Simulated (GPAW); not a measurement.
Here is a GPAW 26.7.0 calculation.

File run.py:

```python
import numpy as np
from ase.dft.bandgap import bandgap
from ase.io import read, write
from ase.units import GPa
from gpaw import GPAW, PW, setup_paths
from gpaw.spinorbit import soc_eigenstates

setup_paths.insert(0, '.')

atoms = read('CsI.cif')

calc = GPAW(mode=PW(600),
            xc='GGA_X_B88+GGA_C_P86',
            kpts={'size': (6, 6, 6), 'gamma': True},
            occupations={'name': 'fermi-dirac', 'width': 0.05},
            nbands=16,
            convergence={'density': 1e-05, 'energy': 1e-05},
            maxiter=150,
            txt='gpaw.txt')
atoms.calc = calc
energy = atoms.get_potential_energy()
forces = atoms.get_forces()
stress = atoms.get_stress()
calc.write('gs.gpw')
write('result.traj', atoms)
print(f'Energy: {energy:.6f} eV')
print('Forces (eV/A):')
print(forces.round(4))
print('Stress (GPa):', (stress / GPa).round(3))
print('Fermi level:', round(calc.get_fermi_level(), 4), 'eV')
print(f'Gap: {bandgap(calc)[0]:.4f} eV, direct: {bandgap(calc, direct=True)[0]:.4f} eV')

path = atoms.cell.bandpath('GXMGRX,MR', npoints=100, eps=1e-4)
bs_calc = calc.fixed_density(kpts=path, symmetry='off', nbands=32,
                             convergence={'bands': 'CBM+6.0', 'eigenstates': 1e-6}, txt='bands.txt')
bs = bs_calc.band_structure()
bs.write('bs.json')
print(f'Gap on the path: {bandgap(bs_calc)[0]:.4f} eV')

soc = soc_eigenstates(bs_calc, theta=54.7, phi=45)
np.savetxt('soc_bands.dat', soc.eigenvalues(), fmt='%.4f')
mesh = soc_eigenstates('gs.gpw', theta=54.7, phi=45)
np.savetxt('soc_mesh.dat', mesh.eigenvalues(), fmt='%.4f')
print('Fermi level with spin-orbit coupling:', round(mesh.fermi_level, 4), 'eV')
```

CsI.cif

```cif
data_CsI
_cell_length_a 4.56670000
_cell_length_b 4.56670000
_cell_length_c 4.56670000
_cell_angle_alpha 90.00000000
_cell_angle_beta 90.00000000
_cell_angle_gamma 90.00000000
_space_group_name_H-M_alt 'P1'
_space_group_name_Hall 'P 1'
_space_group_IT_number 1
loop_
_space_group_symop_operation_xyz
'x,y,z'
loop_
_atom_site_label
_atom_site_type_symbol
_atom_site_symmetry_multiplicity
_atom_site_Wyckoff_symbol
_atom_site_fract_x
_atom_site_fract_y
_atom_site_fract_z
_atom_site_occupancy
Cs1 Cs 1 a 0.0000000000 0.0000000000 0.0000000000 1
I1 I 1 a 0.5000000000 0.5000000000 0.5000000000 1
```

Potentials or basis: PAW data sets generated in the run's folder for this functional, pw.

The run is started by

```console
$ gpaw-setup -f GGA_X_B88+GGA_C_P86 Cs I
$ OMP_NUM_THREADS=1 python run.py
```

Problem. What does it give for the band gap along the path?

Solution. 3.58 eV, direct.

Problem. What does it give for the pressure?

Solution. 0.8 GPa.

Problem. Predict the band gap on the k mesh.

Solution. 3.58 eV, direct.

Levels at the corners of the path, in eV from the valence-band top:
| point | band 12 | band 13 | band 14 | band 15 | band 16 | band 17 | band 18 | band 19 | band 20 | band 21 |
| --- | --- | --- | --- | --- | --- | --- | --- | --- | --- | --- |
| Γ | -1.17 | 0.00 | 0.00 | 0.00 | 0.00 | 3.58 | 3.58 | 3.90 | 3.90 | 3.90 |
| X | -2.03 | -0.76 | -0.76 | -0.19 | -0.19 | 4.93 | 4.93 | 6.21 | 6.21 | 6.44 |
| M | -1.59 | -0.91 | -0.91 | -0.13 | -0.13 | 3.96 | 3.96 | 4.62 | 4.62 | 5.78 |
| Γ | -1.17 | 0.00 | 0.00 | 0.00 | 0.00 | 3.58 | 3.58 | 3.90 | 3.90 | 3.90 |
| R | -2.18 | -1.34 | -1.34 | -1.34 | -1.34 | 6.60 | 6.60 | 7.09 | 7.09 | 7.09 |
| X | -2.03 | -0.76 | -0.76 | -0.19 | -0.19 | 4.93 | 4.93 | 6.21 | 6.21 | 6.44 |
| M | -1.59 | -0.91 | -0.91 | -0.13 | -0.13 | 3.96 | 3.96 | 4.62 | 4.62 | 5.78 |
| R | -2.18 | -1.34 | -1.34 | -1.34 | -1.34 | 6.60 | 6.60 | 7.09 | 7.09 | 7.09 |

Caveat: spin-orbit coupling was added after a scalar SCF, so levels and gaps hold it while energy, forces, pressure and moments don't; this program's spin-orbit splittings come out too wide for heavy elements.

Timing: a run of the BP86 band structure behind this (2 atoms in its input) took 81 s of wall time on one thread of AMD EPYC 7B13 (Zen 3). The host was shared with other jobs.
